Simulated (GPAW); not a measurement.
Runs of GPAW 26.7.0 on AlN. The structure is hexagonal, space group P6_3mc (No. 186). Conventional cell: a = 3.113 Å, b = 3.113 Å, c = 4.981 Å, α = 90.00°, β = 90.00°, γ = 120.00°. Al (site symmetry 3m) is surrounded by 4 N at 1.89 Å. Around N (site symmetry 3m) lie 4 Al at 1.89 Å. 

```csv
task,level,potentials or basis,cell,k mesh,cutoff (eV),smearing,optimizer,fmax,max steps,target pressure,band path,mesh quality,gap on the mesh (eV),pressure (GPa),largest force (eV/Å)
relaxation of cell and atoms,LDA,"the program's PAW data sets (release 1.2.1) made for this functional, pw",relaxed to -1 GPa,7 × 7 × 4,800,fermi-dirac 0.05 eV,BFGS,0.02 eV/Å,60,-1 GPa,-,not flagged,(b),-1.0,0.01
relaxation of cell and atoms,RPBE,"the program's PAW data sets (release 1.2.1) made for this functional, pw",relaxed,7 × 7 × 4,800,fermi-dirac 0.05 eV,BFGS,0.01 eV/Å,40,-,-,not flagged,3.88,0.1,-
electron localisation function,PBEsol,"PAW data sets generated in the run's folder for this functional, pw",as given,5 × 5 × 3,680,fermi-dirac 0.01 eV,-,-,-,-,-,coarse,4.15,-1.2,0.14
band structure,PBEint,"PAW data sets generated in the run's folder for this functional, pw",as given,7 × 7 × 4,800,fermi-dirac 0.05 eV,-,-,-,-,"GMKGALHA,LM,KH",not flagged,(a),3.1,0.14
```

Alike in all rows: no spin polarisation.

Task: Fill in the values left out.

Result: (a) 4.13; (b) 4.38.

Caveats: some runs use coarse meshes; the real-space grid changes only in steps as the cell moves (some runs); the cutoff is short for stress and forces, so pressures can be off by a GPa or more (some runs).

Runs at the PBE level aren't shown here.

Cost: 4 timed runs behind this (inputs of 4 atoms) took 9.7 s to 2.9 min of wall time each, on one thread of Arm Neoverse V1 or Arm Neoverse V2. Among them: PBEint band structure, 56 s; LDA cell relaxation, 84 s; RPBE cell relaxation, 2.9 min. This isn't a like-for-like benchmark. The hosts were shared, so the times are rough.
